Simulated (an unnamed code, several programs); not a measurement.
A 12-atom cell of TiPO4 started from a crystallographic database, relaxed with r2SCAN in the unnamed code (plane waves, PAW): it is orthorhombic, Cmcm (No. 63); a = 5.458 Å, b = 8.019 Å, c = 5.886 Å in the conventional setting, 10.73 Å³ an atom. Ti is surrounded by 6 O at 1.96–2.09 Å and 2 Ti at 2.94 Å; P is surrounded by 4 O at 1.52–1.56 Å; O is surrounded by 1 P at 1.56 Å and 2 Ti at 2.09 Å; O is surrounded by 1 P at 1.52 Å and 1 Ti at 1.96 Å. The cell was then scaled with its shape and fractional coordinates held, which makes it stiffer than a relaxed compression. No spin polarisation and no zero-point or thermal motion.

```
V (Å³/atom)  E (meV/atom)
     10.089         31.10
     10.411          7.37
     10.733          0.00
     11.377         25.04
```

(1) Pass a cubic E = c₀ + c₁u + c₂u² + c₃u³, with u = V − 10.652 Å³, through these points.

(2) Where is the minimum, and what bulk modulus follows?

(3) Predict the energy and the pressure at the withheld volume, 11.055 Å³.

Results:

(1) c₀ = 0.44, c₁ = -11.084, c₂ = 70.502, c₃ = -11.6066 (meV and Å³).

(2) dE/du = 0 at u = +0.080, so V₀ = 10.73 Å³. B = V₀ d²E/dV² = 10.73 × (2c₂ + 6c₃u) = 10.73 × 135.419 = 1453 meV/Å³, and 1 meV/Å³ is 0.16022 GPa: 233 GPa. A third-order Birch-Murnaghan fit to all five points gives 10.73 Å³ and 231 GPa.

(3) With u = +0.403: E ≈ 6.66 meV and P = −dE/dV ≈ -6.42 GPa. The run gives 6.57 meV and, from its stress, -6.39 GPa.

Timing: 5 of the runs behind this (r2SCAN single point; inputs of 12 atoms) took 20 to 23 s of wall time each (median 22 s), on 2 threads of Arm Neoverse V1. Launch command: `dft run input.yaml --threads 2 --pin off --max-ram 3686MiB --backend cpu --events-out ev --progress --plain --runs-dir out`. The hosts were shared, and the unnamed code was a development build.
